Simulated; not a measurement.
InBi:

```
Bi In
1.0
     4.95890    0.00000    0.00000
     0.00000    4.95890    0.00000
     0.00000    0.00000    4.83960
Bi In
2 2
Direct
  0.50000 0.00000 0.60820
  0.00000 0.50000 0.39180
  0.50000 0.50000 0.00000
  0.00000 0.00000 0.00000
```

| Property | Result |
| --- | --- |
| Program | unnamed code |
| Task | relaxation of cell and atoms |
| Functional | revPBE |
| Potentials or basis | built-in PAW |
| Cutoff | 420 eV (not typed: the program's choice for these potentials) |
| k mesh | 6 × 6 × 6 |
| Occupations | fermi-dirac, width 0.05 eV |
| Spin | no spin polarisation |

At the start: volume 29.75 Å³/atom.

How do energy, volume and symmetry change on relaxing?

It ends after 6 steps and the volume is 32.08 Å³/atom (+7.8 %); space group P4/nmm (No. 129, to 0.05 Å).

The path:
```csv
step,energy change (eV),largest force (eV/Å),volume (Å³)
1,0.0000,0.1699,119.01
2,-0.0674,0.1206,129.25
3,-0.0746,0.0455,127.74
4,-0.0765,0.0274,127.99
5,-0.0769,0.0012,128.32
6,-0.0789,0.0013,128.32
```

Final structure:
```yaml
crystal:
  lattice:
    - [5.03337, 0.00000, 0.00000]
    - [0.00000, 5.03337, 0.00000]
    - [0.00000, 0.00000, 5.06499]
  atoms:
    - { symbol: Bi, position: [0.50000, 0.00000, 0.61622] }
    - { symbol: Bi, position: [0.00000, 0.50000, 0.38378] }
    - { symbol: In, position: [0.50000, 0.50000, 0.00000] }
    - { symbol: In, position: [0.00000, 0.00000, 0.00000] }
```

Caveat: the plane-wave basis is chosen anew once the cell has moved, so the energies of steps on either side of that aren't comparable; the PAW data sets come from PBE, with cores solved anew for the run's functional, which leaves a small shift of forces and pressure.

Cost: the revPBE cell relaxation behind this (4 atoms in its input) took 7.9 s of wall time on 2 threads of AMD EPYC 9R45 (Zen 5), with a peak memory of 0.54 GiB. Launch command: `dft run input.yaml --threads 2 --pin off --max-ram 5632MiB --backend cpu --events-out ev --progress --plain --runs-dir out`. The host was shared with other jobs. The program was a development build.
